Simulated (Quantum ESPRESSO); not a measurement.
Input of a Quantum ESPRESSO 7.5 run:

File pw.in:

```
&CONTROL
  calculation = 'scf'
  prefix = 'pwscf'
  outdir = './tmp'
  pseudo_dir = './pseudo'
  tprnfor = .true.
  tstress = .true.
  disk_io = 'nowf'
/
&SYSTEM
  ibrav = 0
  nat = 2
  ntyp = 2
  ecutwfc = 55
  ecutrho = 440
  nbnd = 25
  occupations = 'smearing'
  smearing = 'fd'
  degauss = 0.00367493
  nspin = 2
  starting_magnetization(1) = 0.2143
  starting_magnetization(2) = 0
/
&ELECTRONS
  conv_thr = 4d-10
  electron_maxstep = 120
  mixing_beta = 0.3
/
ATOMIC_SPECIES
Nd   144.2420 Nd.paw.z_14.atompaw.wentzcovitch.v1.2.upf
Sb   121.7600 sb_pbe_v1.4.uspp.F.UPF
CELL_PARAMETERS angstrom
   0.0000000000    3.1690000000    3.1690000000
   3.1690000000    0.0000000000    3.1690000000
   3.1690000000    3.1690000000    0.0000000000
ATOMIC_POSITIONS crystal
Nd     0.0000000000    0.0000000000    0.0000000000
Sb     0.5000000000    0.5000000000    0.5000000000
K_POINTS automatic
7 7 7 0 0 0
```

Potentials or basis: SSSP 1.3 efficiency PBE.

Command:

```bash
$ OMP_NUM_THREADS=1 pw.x -in pw.in > pw.out
```

What does it give for the net moment?

3.07 μB per cell.

What does it give for the pressure?

2.2 GPa.

What does it give for the site moments?

Nd +3.13; Sb -0.09 μB.

Predict the band gap on the k mesh.

none (metal or under the smearing width).

Caveat: the magnetic or orbital state may not be the lowest; spin-orbit coupling is left out, which moves the levels of the heavy elements; without U or exact exchange the f levels are misplaced, which can close gaps and shift moments and volumes. The state reached can hang on the start; a lower one may exist.

Timing: the PBE single point behind this (2 atoms in its input) needed 3.3 min (wall time) on one thread of Arm Neoverse V1. The host was shared with other jobs.
